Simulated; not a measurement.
# TaAl3 (I4/mmm): band structure with PBEsol

Aim: the band structure of TaAl3 with PBEsol.

Everything below comes from runs of the program. Logs are shortened: lines on timing, memory, paths and dates and some standing lists are left out, and cuts for length are marked.

### Step 1. The cell of the first run

Symmetry: I4/mmm, No. 139, tetragonal system. The conventional cell has a = 4.138 Å, b = 4.138 Å, c = 9.200 Å, α = 90.00°, β = 90.00°, γ = 90.00°. Ta (site symmetry 4/mmm) is surrounded by 12 Al at 2.93 to 3.09 Å. Around Al (site symmetry -4m2) lie 8 Al at 2.93 to 3.09 Å and 4 Ta at 3.09 Å. Around Al (site symmetry 4/mmm) lie 4 Ta at 2.93 Å and 8 Al at 3.09 Å.

### Step 2. Band structure, PBEsol, spin-orbit coupling, no magnetisation (volume scaled by 1.25)

input.yaml

```yaml
crystal:
  lattice:
    - [-2.0689036328, 2.0689036328, 4.599825785]
    - [2.0689036328, -2.0689036328, 4.599825785]
    - [2.0689036328, 2.0689036328, -4.599825785]
  atoms:
    - { symbol: Ta, position: [0.5, 0.5, 0.0] }
    - { symbol: Al, position: [0.25, 0.75, 0.5] }
    - { symbol: Al, position: [0.75, 0.25, 0.5] }
    - { symbol: Al, position: [0.0, 0.0, 0.0] }
hamiltonian:
  xc: pbesol
  pseudopotentials: { kind: paw_fr }
magnetization:
  noncollinear: true
  spin_orbit: true
kpoints:
  mp_grid: { grid: [7, 7, 7] }
  band_path:
    path:
      - [[0.0, 0.0, 0.0], [0.0, 0.0, 0.5], [-0.1011504367, 0.1011504367, 0.5], [-0.3005752183, 0.3005752183, 0.3005752183], [0.0, 0.0, 0.0], [0.5, 0.5, -0.5], [0.3005752183, 0.6994247817, -0.3005752183], [0.0, 0.5, 0.0], [0.25, 0.25, 0.25], [0.5, 0.5, -0.1011504367], [0.5, 0.5, -0.5]]
      - [[0.0, 0.0, 0.5], [0.25, 0.25, 0.25]]
    npoints: 14
scf:
  occupations: { method: methfessel_paxton, width: 0.1 }
  n_extra_bands: 10
output:
  forces: true
  stress: true
  eigenvalues: true
  fatbands: true
```

Potentials or basis: built-in PAW.

Started as:

```
> dft run input.yaml --threads 2 --pin off --max-ram 5632MiB --backend cpu --events-out ev --progress --plain --runs-dir out
```

The log of the run:

```text
Warning: RAYON_NUM_THREADS=2 ignored (pool sized by the plan → 2); use --threads N
scf.n_extra_bands = 10 over 22 filled bands (N_el = 22.0): the run solves 32 bands
Engine: dft, aarch64-unknown-linux-gnu
Pseudopotentials: kind: paw_fr
Pseudopotential: Ta, paw_fr, valence charge 13, recommended cutoff 420 eV (normal), Ta.paw#standard-fr
Pseudopotential: Al, paw_fr, valence charge 3, recommended cutoff 420 eV (normal), Al.paw#standard-fr
Functional definition: PBEsol
  exchange = pbesol_x
  correlation = pbesol_c
non-collinear run that drives no moment, with spin-orbit: no starting moment large enough to seed its density (crystal.atoms[].spin), no starting occupations that ask for one, no magnetisation constraint and no magnetic field, so the semilocal B_xc is pinned to zero
Crystal: 4 atoms, lattice volume = 78.756 Å³
Basis set: ecut = 420 eV, 1555 PW (Γ), exchange–correlation on 80×80×80 points (8 copies of the dense FFT grid, shifted against one another)
Bands: 32, of which v1, the nominal top of the filled ones, is band 22 counted from 1 (21 counted from 0)
Symmetry: 16 space group operations + 16 with time reversal
Magnetic group: BNS 139.532 (UNI 1192), of the structure as read, at distance tolerance 4.3e-5 Å
k-points: 40 of 343
Projection manifold: j_resolved (fully-relativistic pseudo-atomic orbitals)
Non-local potential: Ta, projectors of the file, l = 0: 3, l = 1: 4, l = 2: 4, l = 3: 2
Non-local potential: Al, projectors of the file, l = 0: 2, l = 1: 4, l = 2: 2
PAW form: soft (Blöchl's): semilocal exchange-correlation on the pseudo side does not see the compensation charge
PAW frozen core: Ta, regenerated for the run's functional, and the local potential with it (the file was generated under x = pbe(κ = 0.804, μ = 0.2195149727645171), c = pbe(β = 0.06672455060314922))
PAW frozen core: Al, regenerated for the run's functional, and the local potential with it (the file was generated under x = pbe(κ = 0.804, μ = 0.2195149727645171), c = pbe(β = 0.06672455060314922))
PAW one-centre angular grid: Ta, 590 points (default); XC on 64 Gauss nodes
PAW one-centre angular grid: Al, 110 points (default); XC on 64 Gauss nodes
Initial density: superposition of atomic densities (chi_scale 0.1, normalization cell, long waves kept (reshape's long-wave potential 0.00 eV rms))
Initial wavefunctions: pseudopotential atomic-orbital guess
Functional: x = pbesol(κ = 0.804, μ = 0.12345679012345678), c = pbesol(β = 0.046)
SCF iter   1: F=—  HF=-11402.515867 eV  |F-HF|=—  |Δ(HF+E_count)|=         —  Δρ=2.87e-2  dr2=7.16e-1  dr2_m=0.00e0 (ungated)  ethr=3.10e-3  |M|=0.00e0 ∫|m|=0.00e0 μB  |m|>n=0.0e0 m-floor=0.0e0 τ_xc=0.0e0  β_m=0.30  ⟨swp⟩=6.0  Hψ=3529  notcnv=0
preconditioner: auto → Kerker (q_TF=auto, 2.206 Å⁻¹)  [metal: Δε(μ)=0.021 eV  Ē_g=5.501 eV  σ=0.100 eV  W_gap=0.17  n_scr=14 (ndim 8)  ℏωp=15.7 eV  f_vac=0.000  D(μ)=1.07/eV (n_scr^D=2)]
spin=Noncollinear: Kerker preconditioning applied to the charge; magnetization (m_x, m_y, m_z) channels mix plain (no charge-response kernel on spin).
SCF iter   2: F=—  HF=-11402.423512 eV  |F-HF|=—  |Δ(HF+E_count)|=   9.24e-2  S|Δr|=    0.00e0  Δρ=2.24e-2  dr2=4.48e-1  dr2_m=0.00e0 (ungated)  ethr=3.10e-3  |M|=0.00e0 ∫|m|=0.00e0 μB  |m|>n=0.0e0 m-floor=0.0e0 τ_xc=0.0e0  β_m=0.65  ⟨swp⟩=1.0  Hψ=800  notcnv=0
SCF iter   3: F=—  HF=-11402.258208 eV  |F-HF|=—  |Δ(HF+E_count)|=   1.65e-1  S|Δr|=    0.00e0  Δρ=3.40e-3  dr2=1.06e-2  dr2_m=0.00e0 (ungated)  ethr=2.04e-3  |M|=0.00e0 ∫|m|=0.00e0 μB  |m|>n=0.0e0 m-floor=0.0e0 τ_xc=0.0e0  β_m=0.67  ⟨swp⟩=3.0  Hψ=1047  notcnv=0
SCF iter   4: F=—  HF=-11402.254230 eV  |F-HF|=—  |Δ(HF+E_count)|=   3.98e-3  S|Δr|=    0.00e0  Δρ=1.01e-3  dr2=6.36e-4  dr2_m=0.00e0 (ungated)  ethr=4.80e-5  |M|=0.00e0 ∫|m|=0.00e0 μB  |m|>n=0.0e0 m-floor=0.0e0 τ_xc=0.0e0  β_m=0.84  ⟨swp⟩=2.4  Hψ=836  notcnv=0  defer=30
SCF iter   5: F=—  HF=-11402.254077 eV  |F-HF|=—  |Δ(HF+E_count)|=   1.53e-4  S|Δr|=    0.00e0  Δρ=1.19e-4  dr2=1.32e-5  dr2_m=0.00e0 (ungated)  ethr=2.89e-6  |M|=0.00e0 ∫|m|=0.00e0 μB  |m|>n=0.0e0 m-floor=0.0e0 τ_xc=0.0e0  β_m=0.92  ⟨swp⟩=2.6  Hψ=1022  notcnv=0  defer=30
SCF iter   6: F=—  HF=-11402.254094 eV  |F-HF|=—  |Δ(HF+E_count)|=   1.61e-5  S|Δr|=    0.00e0  Δρ=2.62e-5  dr2=7.05e-7  dr2_m=0.00e0 (ungated)  ethr=6.02e-8  |M|=0.00e0 ∫|m|=0.00e0 μB  |m|>n=0.0e0 m-floor=0.0e0 τ_xc=0.0e0  β_m=0.96  ⟨swp⟩=2.1  Hψ=821  notcnv=0  defer=128
SCF iter   7: F=-11402.254093 eV  HF=-11402.254093 eV  |F-HF|=1.23e-8  |Δ(HF+E_count)|=   1.39e-7  S|Δr|=    0.00e0  Δρ=4.30e-6  dr2=1.96e-8  dr2_m=0.00e0 (ungated)  ethr=4.55e-10  |M|=0.00e0 ∫|m|=0.00e0 μB  |m|>n=0.0e0 m-floor=0.0e0 τ_xc=0.0e0  ⟨swp⟩=10.2  Hψ=2937  notcnv=0
SCF 1 converged in 7 iterations: F = -11402.254093 eV  dr2 = 1.96e-8
NSCF: frozen V_eff on 156 k-points
SCF converged after 7 iterations
Stability not checked: this state was not tested for a lower state beside it, because cold or Methfessel-Paxton smearing, or corrected tetrahedra, fill the levels in a way that the test cannot read (fill_not_monotonic; see scf.lower_state_search)
Magnetization: |M| = 0.0000 μB,  M = (+0.0000, +0.0000, +0.0000) μB
Absolute magnetization: 0.0000 μB (∫|m|)
  site 0: m = (+0.0000, +0.0000, +0.0000) μB, |m| = 0.0000 μB  (R = 1.21 Å)
  site 1: m = (+0.0000, +0.0000, +0.0000) μB, |m| = 0.0000 μB  (R = 1.21 Å)
  site 2: m = (+0.0000, +0.0000, +0.0000) μB, |m| = 0.0000 μB  (R = 1.21 Å)
  site 3: m = (+0.0000, +0.0000, +0.0000) μB, |m| = 0.0000 μB  (R = 1.21 Å)
Free energy (F): -11402.254093 eV
Harris-Foulkes:  -11402.254093 eV  (|F-HF|=1.23e-8)
Internal energy: -11402.255197 eV  (E = F + TS)
E sigma→0 (E₀):  -11402.254369 eV
Entropy (-TS):   0.001103 eV (0.276 meV/atom)
Fermi energy:    8.996805 eV
--- Per-component energies (eV) ---
  E_band       = -199.795713
  E_kinetic    = 422.922540
  E_local      = -1078.575337  (includes V_loc(G=0)·N_el)
  E_nonlocal   = 42.350990
  E_hartree    = 410.868360
  E_xc         = -329.312982
  E_vxc        = -283.959300  (∫ρ·V_xc dr)
  E_paw        = -9654.369860  (= ΣΔE_a)
  E_vpaw       = -124.267620  (= ΣTr[D̂ρ^β])
  E_aug_tail   = 0.000129  (compensation charges beyond the density's cutoff)
  E_ewald      = -1216.414883
  E_core_change = 0.275847  (= ΣΔE_core)
  E_smearing   = 0.001103  (= −TS)
  E_closure    = -0.000000  (closes the sum)
  Σ components = -11402.254093   (vs F -11402.254093, Δ=0.00e0)
--- Forces (eV/Å), atoms counted from 1 ---
  atom   1  Ta     0.00000000    -0.00000000     0.00000000
  atom   2  Al     0.00000000     0.00000000     0.00000000
  atom   3  Al     0.00000000    -0.00000000     0.00000000
  atom   4  Al     0.00000000     0.00000000     0.00000000
  max |Σ_I F_I| component: 2.17e-30 eV/Å
--- Stress (GPa, compression-positive) ---
      -20.133212       0.000000       0.000000
        0.000000     -20.133212      -0.000000
        0.000000       0.000000     -19.826624
  P = ⅓ Tr σ = -20.0310 GPa (-200.310 kbar)
--- Band table (eV; the first three rows and the last of 40) ---
  k-point 0: bands = ["-59.1754", "-59.1754", "-32.0784", "-32.0784", "-23.3752", "-23.3752", "-23.2518", "-23.2518", "-0.6809", "-0.6809", "5.3312", "5.3312", "6.3440", "6.3440", "6.7483", "6.7483", "7.1125", "7.1125", "7.1875", "7.1875", "9.0893", "9.0893", "9.5409", "9.5409", "9.7101", "9.7101", "10.0525", "10.0525", "10.9010", "10.9010", "12.0271", "12.0271"]
  k-point 1: bands = ["-59.1753", "-59.1753", "-32.0792", "-32.0792", "-23.3793", "-23.3793", "-23.2527", "-23.2527", "-0.2966", "-0.2966", "5.6558", "5.6558", "5.9627", "5.9627", "6.0910", "6.0910", "6.5377", "6.5377", "7.4642", "7.4642", "7.5309", "7.5309", "10.0613", "10.0613", "10.2700", "10.2700", "10.5370", "10.5370", "10.9188", "10.9188", "11.9927", "11.9927"]
  k-point 2: bands = ["-59.1751", "-59.1751", "-32.0809", "-32.0809", "-23.3882", "-23.3882", "-23.2547", "-23.2547", "0.8084", "0.8084", "4.8722", "4.8722", "5.4287", "5.4287", "5.5916", "5.5916", "6.2432", "6.2432", "6.8729", "6.8729", "7.4869", "7.4869", "9.0431", "9.0431", "10.5716", "10.5716", "10.7137", "10.7137", "11.2584", "11.2584", "11.8849", "11.8849"]
  k-point 39: bands = ["-59.1753", "-59.1753", "-32.0789", "-32.0789", "-23.3775", "-23.3775", "-23.2536", "-23.2536", "1.2135", "1.2135", "1.4584", "1.4584", "5.3416", "5.3416", "7.1357", "7.1357", "7.5120", "7.5120", "8.6044", "8.6044", "8.9254", "8.9254", "9.0376", "9.0376", "9.4209", "9.4209", "11.4718", "11.4718", "12.5616", "12.5616", "13.3642", "13.3642"]
```

It took 48 s on 2 threads of Arm Neoverse V1, shared host; peak memory 0.65 GiB.

What came out:

```
Free energy            : -11402.2541 eV
Pressure               : -20.0 GPa
Band gap on the k mesh : none (metal or under the smearing width)
```

Levels at the corners of the path, in eV from the Fermi level:
```csv
point,band 20,band 21,band 22,band 23,band 24,band 25
Γ,-1.81,0.09,0.09,0.54,0.54,0.71
X,-2.85,-1.74,-1.74,0.58,0.58,1.40
Y,-2.07,-1.62,-1.62,0.97,0.97,1.04
S,-1.22,-0.18,-0.18,0.62,0.62,1.37
Γ,-1.81,0.09,0.09,0.54,0.54,0.71
Z,-1.13,-0.07,-0.07,0.00,0.00,0.31
S1,-1.22,-0.18,-0.18,0.62,0.62,1.37
N,-1.08,-0.26,-0.26,1.01,1.01,1.34
P,-2.27,-1.61,-1.61,-0.40,-0.40,0.99
Y1,-2.07,-1.62,-1.62,0.97,0.97,1.04
Z,-1.13,-0.07,-0.07,0.00,0.00,0.31
X,-2.85,-1.74,-1.74,0.58,0.58,1.40
P,-2.27,-1.61,-1.61,-0.40,-0.40,0.99
```

Caveat: so large a pressure means that the cell lies far from this level's equilibrium, or that cutoff or potentials fall short; the PAW data sets come from PBE, with cores solved anew for the run's functional, which leaves a small shift of forces and pressure.
